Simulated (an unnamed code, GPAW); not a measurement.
# Rb₂Pt₃S₄ with GLLB-SC from a Python script

These are simulated results from GPAW 26.7.0, not measurements. The cell began as a measured structure and was relaxed with r2SCAN in plane waves (unnamed code). All runs are without spin polarisation.

Space group Fmmm (No. 69), orthorhombic; conventional cell a = 6.407 Å, b = 10.915 Å, c = 13.078 Å, 25.41 Å³ an atom. Around Rb lie 8 S at 3.57–3.72 Å and 6 Pt at 3.74–3.77 Å; around Pt lie 4 S at 2.36 Å and 4 Rb at 3.77 Å; around Pt lie 4 S at 2.36 Å and 4 Rb at 3.74 Å; around S lie 3 Pt at 2.36 Å and 4 Rb at 3.57–3.72 Å.

GLLB-SC is a model potential. Its fundamental gap is the Kohn-Sham gap plus a derivative discontinuity, which the script evaluates at the band edges among the listed k points. Its total energy isn't variational and serves nothing here.

Input script:

```python
import json
from ase import Atoms
from gpaw import GPAW, PW, FermiDirac

atoms = Atoms(['Rb', 'Rb', 'Pt', 'Pt', 'Pt', 'S', 'S', 'S', 'S'],
              cell=[[0.0, 5.45772167, 6.53903511], [3.20363826, 0.0, 6.53903511], [3.20363826, 5.45772167, 0.0]],
              scaled_positions=[[0.347607129, 0.347607129, 0.652392871], [0.652392871, 0.652392871, 0.347607129], [0.0, 0.0, 0.0], [0.0, 0.0, 0.5], [0.5, 0.5, 0.0], [0.281007243, 0.945805534, 0.054194466], [0.945805534, 0.281007243, 0.718992757], [0.718992757, 0.054194466, 0.945805534], [0.054194466, 0.718992757, 0.281007243]],
              pbc=True)
calc = GPAW(mode=PW(400), xc='GLLBSC', kpts={'size': (4, 4, 4), 'gamma': True},
            occupations=FermiDirac(0.02), maxiter=100, legacy_gpaw=True, txt='gpaw.txt')
atoms.calc = calc
res = {'energy': atoms.get_potential_energy(force_consistent=True)}
res['electrons'] = calc.get_number_of_electrons()
res['k'] = calc.get_ibz_k_points().tolist()
res['levels'] = [calc.get_eigenvalues(kpt=i).tolist() for i in range(len(res['k']))]
points = [[0.0, 0.0, 0.0], [0.5, 0.0, 0.5], [1.0, 0.5, 0.5], [0.5, 0.5, 0.0], [0.0, 0.396147, 0.396147], [1.0, 0.603853, 0.603853], [0.5, 0.223867, 0.723867], [0.5, 0.776133, 0.276133], [0.5, 0.5, 0.5], [0.5, 0.28125, -0.21875], [0.9, 0.5, 0.4]]
bands = calc.fixed_density(kpts=points, symmetry='off', nbands=round(res['electrons']) // 2 + 6, convergence={'bands': -2}, txt='bands.txt')
res['points'] = [bands.get_eigenvalues(kpt=i).tolist() for i in range(len(points))]
homo, lumo = bands.get_homo_lumo()
potential = calc.hamiltonian.xc.response.calculate_discontinuity_potential(homo, lumo)
res['discontinuity'] = bands.hamiltonian.xc.response.calculate_discontinuity(potential)
json.dump(res, open('results.json', 'w'))
print('free energy (eV):', round(res['energy'], 5))
```

Command: `python run.py`.

The log gpaw.txt, trimmed of paths, versions and times, then the last line on the terminal. An iter line gives the energy in eV and the logarithms of the changes of orbitals (plane waves alone) and density (c: converged):

```
___ ___ ___ _ _ _
 |   |   |_  | | | |

 | | | | | . | | | |

 |__ |  _|___|_____|  26.7.0
 |___|_|

Input parameters:
  kpts: {gamma: True,
         size: (4, 4, 4)}
  maxiter: 100
  mode: {ecut: 400.0,
         name: pw}
  occupations: {fixmagmom: False,
                name: fermi-dirac,
                width: 0.02}
  xc: GLLBSC

System changes: positions, numbers, cell, pbc, initial_charges, initial_magmoms

Initialize ...

species:
  Rb:
    name:    Rubidium
    Z:       37.0
    valence: 9
    core:    28
    charge:  0.0  # [|e|]
    compensation charges:
      type: gauss
      rc: 0.38  # [Å]
      lmax: 2
    cutoffs:
      filter: 2.43  # [Å]
      core: 1.99  # [Å]
    projectors
    | kind |    occ | energy [eV] | rcut [Å] |

    |------|--------|-------------|----------|

    |   4s |  2.000 |     -31.799 |    1.376 |

    |   5s |  1.000 |      -3.005 |    1.376 |

    |   4p |  6.000 |     -15.869 |    1.270 |

    |    p |        |      11.343 |    1.270 |

    |    d |        |       0.000 |    1.217 |

    Using partial waves for Rb as LCAO basis

  Pt:
    name:    Platinum
    Z:       78.0
    valence: 16
    core:    62
    charge:  0.0  # [|e|]
    compensation charges:
      type: gauss
      rc: 0.41  # [Å]
      lmax: 2
    cutoffs:
      filter: 2.26  # [Å]
      core: 2.26  # [Å]
    projectors
    | kind |    occ | energy [eV] | rcut [Å] |

    |------|--------|-------------|----------|

    |   6s |  1.000 |      -8.677 |    1.307 |

    |   5p |  6.000 |     -58.996 |    1.371 |

    |   6p |  0.000 |      -2.754 |    1.371 |

    |   5d |  9.000 |      -9.406 |    1.307 |

    |    s |        |      18.535 |    1.307 |

    |    d |        |      17.806 |    1.307 |

    Using partial waves for Pt as LCAO basis

  S:
    name:    Sulfur
    Z:       16.0
    valence: 6
    core:    10
    charge:  0.0  # [|e|]
    compensation charges:
      type: gauss
      rc: 0.24  # [Å]
      lmax: 2
    cutoffs:
      filter: 1.77  # [Å]
      core: 1.66  # [Å]
    projectors
    | kind |    occ | energy [eV] | rcut [Å] |

    |------|--------|-------------|----------|

    |   3s |  2.000 |     -20.260 |    0.974 |

    |   3p |  4.000 |     -10.120 |    0.979 |

    |    s |        |       6.952 |    0.974 |

    |    p |        |      17.091 |    0.979 |

    |    d |        |       0.000 |    0.900 |

    Using partial waves for S as LCAO basis

Reference energy: -1706178.843745  # eV

Spin-paired calculation

Convergence criteria:
 Maximum [total energy] change in last 3 cyles: 0.0005 eV / valence electron
 Maximum integral of absolute [dens]ity change: 0.0001 electrons / valence electron
 Maximum integral of absolute [eigenst]ate change: 4e-08 eV^2 / valence electron
 Maximum number of scf [iter]ations: 100
 (Square brackets indicate name in SCF output, whereas a 'c' in
 the SCF output indicates the quantity has converged.)

Symmetries present (total): 8

  ( 1  0  0)  ( 1  0  0)  ( 0  1 -1)  ( 0  1 -1)  ( 0 -1  1)  ( 0 -1  1)
  ( 1  0 -1)  ( 0  1  0)  ( 1  0 -1)  ( 0  1  0)  ( 0 -1  0)  (-1  0  1)
  ( 1 -1  0)  ( 0  0  1)  ( 0  0 -1)  (-1  1  0)  ( 1 -1  0)  ( 0  0  1)

  (-1  0  0)  (-1  0  0)
[... 5 lines left out ...]
       k-points in crystal coordinates                weights
   0:     0.00000000    0.00000000    0.00000000          1/64
   1:     0.00000000    0.25000000    0.25000000          2/64
   2:     0.00000000    0.50000000    0.50000000          1/64
   3:     0.25000000   -0.25000000    0.50000000          2/64
   4:     0.25000000    0.00000000    0.25000000          2/64
   5:     0.25000000    0.25000000    0.00000000          2/64
   6:     0.25000000    0.25000000    0.25000000          8/64
   7:     0.25000000    0.25000000    0.50000000          4/64
   8:     0.25000000    0.50000000   -0.25000000          2/64
   9:     0.25000000    0.50000000    0.25000000          4/64
          ...
  17:     0.50000000    0.50000000    0.50000000          4/64

Wave functions: Plane wave expansion
  Cutoff energy: 400.000 eV
  Number of coefficients (min, max): 4126, 4175
  Pulay-stress correction: 0.000000 eV/Ang^3 (de/decut=0.000000)
  Using FFTW library
  ScaLapack parameters: grid=1x1, blocksize=None
  Wavefunction extrapolation:
    Improved wavefunction reuse through dual PAW basis

Occupation numbers: Fermi-Dirac:
  width: 0.0200  # eV

Eigensolver
   Davidson(niter=2)

Densities:
  Coarse grid: 40*40*40 grid
  Fine grid: 80*80*80 grid
  Total Charge: 0.000000

Density mixing:
  Method: separate
  Backend: msr1
  Linear mixing parameter: 0.05
  old densities: 10
  Width of damping distribution: 1.1
  Damping of long wavelength oscillations: 20

Hamiltonian:
  XC and Coulomb potentials evaluated on a 80*80*80 grid
  Using the GLLBSC Exchange-Correlation functional
  External potential:
    NoExternalPotential

XC parameters: GLLBSC functional being used consists of
  -----------------------------------------------------------------------
  | Weight | Module     | Description                                   |

  -----------------------------------------------------------------------
  |  1.000 | SCREENING  | GGA_X_PBE_SOL with 2 nearest neighbor stencil |

  |  1.000 | RESPONSE   | eps=0.0500 eV                                 |

  |  1.000 | XC         | GGA_C_PBE_SOL with 2 nearest neighbor stencil |

  -----------------------------------------------------------------------

Total number of cores used: 1

Number of atoms: 9
Number of atomic orbitals: 62
Number of bands in calculation: 58
Number of valence electrons: 90
Bands to converge: occupied

... initialized

Initializing position-dependent things.

Density initialized from atomic densities
Creating initial wave functions:
  58 bands from LCAO basis set
Positions:
   0 Rb     3.203638    5.457722    4.546030    ( 0.0000,  0.0000,  0.0000)
   1 Rb     3.203638    5.457722    8.532040    ( 0.0000,  0.0000,  0.0000)
   2 Pt     0.000000    0.000000    0.000000    ( 0.0000,  0.0000,  0.0000)
   3 Pt     1.601819    2.728861    0.000000    ( 0.0000,  0.0000,  0.0000)
   4 Pt     1.601819    2.728861    6.539035    ( 0.0000,  0.0000,  0.0000)
   5 S      3.203638    1.829438    8.022172    ( 0.0000,  0.0000,  0.0000)
   6 S      3.203638    9.086006    8.022172    ( 0.0000,  0.0000,  0.0000)
   7 S      3.203638    9.086006    5.055898    ( 0.0000,  0.0000,  0.0000)
   8 S      3.203638    1.829438    5.055898    ( 0.0000,  0.0000,  0.0000)

Unit cell:
           periodic     x           y           z      points  spacing
  1. axis:    yes    0.000000    5.457722    6.539035    40     0.1272
  2. axis:    yes    3.203638    0.000000    6.539035    40     0.1272
  3. axis:    yes    3.203638    5.457722    0.000000    40     0.1272

  Lengths:   8.517377   7.281640   6.328509
  Angles:   77.131244  56.454027  46.414729

Effective grid spacing dv^(1/3) = 0.1529

iter:   1   -54.026128
iter:   2   -51.983066   -0.64  -1.35
iter:   3   -50.701194   -1.88  -1.43
iter:   4   -47.988154   -1.75  -1.55
iter:   5   -48.100324   -2.92  -1.74
iter:   6   -48.693749   -1.88  -1.78
iter:   7   -48.095217   -3.08  -2.00
iter:   8   -47.981957   -3.45  -2.43
iter:   9   -47.978041   -4.19  -2.81
iter:  10   -47.988842c  -4.40  -3.12
iter:  11   -47.988022c  -5.37  -3.28
iter:  12   -47.974010c  -4.88  -3.41
iter:  13   -47.975276c  -5.98  -3.64
iter:  14   -47.974216c  -7.07  -4.52c
iter:  15   -47.974564c  -7.75c -4.59c

Converged after 15 iterations.

Energy contributions relative to reference atoms: (reference = -1706178.843745)

Kinetic:       +136.571024
Potential:     -132.196011
External:        +0.000000
XC:             -50.591633
Entropy (-ST):   -0.000000
Local:           -1.757943
SIC:             +0.000000
--------------------------
Free energy:    -47.974564
Extrapolated:   -47.974564

GLLBSC response reference energy: 3.58289 eV (from HOMO)

Showing only first 2 kpts
 Kpt  Band  Eigenvalues  Occupancy
  0    43      3.20516    2.00000
  0    44      3.26429    2.00000
  0    45      5.80593    0.00000
  0    46      5.84921    0.00000

  1    43      3.18825    2.00000
  1    44      3.26577    2.00000
  1    45      5.60305    0.00000
  1    46      5.82888    0.00000

Fermi level: 4.27128

Gap: 1.853 eV
Transition (v -> c):
  (s=0, k=2, n=44, [0.00, 0.50, 0.50]) -> (s=0, k=12, n=45, [0.50, 0.25, -0.25])
Direct/indirect transitions are different
Direct gap: 1.923 eV
Transition at: (s=0, k=2, n=44, [0.00, 0.50, 0.50])

warnings.warn(

  warnings.warn('Using symmetrized grid: ({},{},{}).\n'.format(*N_c))
free energy (eV): -47.97456
```

The gap in the log is over the mesh alone; results.json adds the listed points. GLLB-SC gives a gap of 2.51 eV (1.811 eV Kohn-Sham over the listed points plus 0.694 eV discontinuity). On the same cell, plane-wave PBE (unnamed code, 6×6×6 k points and the special points) gives a gap of 1.38 eV and r2SCAN a gap of 1.63 eV; on shared hosts these took about 20 and 42 core-seconds on the 9-atom cell. Spin-orbit coupling, left out in all these runs, can cut or reorder the gap by tenths of an eV, up to about 1 eV with Pb or Bi.

Spin-orbit coupling is left out, which matters wherever the heavy atoms make up the band edges.
